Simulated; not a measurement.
Runs of the program on ScAs. Symmetry: Fm-3m, No. 225, cubic system. Conventional cell: a = 5.464 Å, b = 5.464 Å, c = 5.464 Å, α = 90.00°, β = 90.00°, γ = 90.00°. Around As (site symmetry m-3m) lie 6 Sc at 2.73 Å. Sc (site symmetry m-3m) has 6 As at 2.73 Å as nearest neighbours.

```csv
task,level,k mesh,cutoff (eV),smearing,basis error allowed,gap on the mesh (eV),pressure (GPa)
single point,RPBE,8 × 8 × 8,235,gaussian 0.1 eV,0.001 eV/atom,none,(a)
single point,PBE,8 × 8 × 8,234,gaussian 0.03 eV,0.001 eV/atom,none,1.0
single point,PBE,6 × 6 × 6,215,fermi-dirac 0.03 eV,0.002 eV/atom,none,1.1
single point,PBE,8 × 8 × 8,234,gaussian 0.016 eV,0.001 eV/atom,none,1.0
single point,PBE,8 × 8 × 8,234,gaussian 0.022 eV,0.001 eV/atom,none,1.0
single point,PBE,8 × 8 × 8,234,gaussian 0.023 eV,0.001 eV/atom,none,1.0
phonons,LDA,6 × 6 × 6,249,fermi-dirac 0.05 eV,0.001 eV/atom,none,-
```

Alike in all rows: potentials or basis all-electron LAPW, scalar-relativistic; no spin polarisation; cell as given.

Task: Estimate the missing entries.

Result: (a) 3.4.

Caveats: the k mesh is thin for a metal, which can move the energy by tens of meV per atom (some runs); a metal's response needs a denser mesh (some runs).

A k mesh can miss the band edges, and the runs leave out spin-orbit coupling on As.

A gap of «none» marks a metal or a gap under the smearing width.

The runs don't all hold the same shells in valence.

Wall times: PBE single point (5 runs, 2 atoms), 2.3 to 4.6 s each; RPBE single point (2 atoms), 4.6 s; LDA phonon run, 18 s. They ran on one thread of Arm Neoverse V2. Launch command: `dft run input.yaml --threads 1 --pin off --max-ram 3072MiB --backend cpu --events-out ev --progress --plain --runs-dir out`. The times give a sense of scale, and aren't a controlled comparison. The hosts were shared, and the program was a development build.
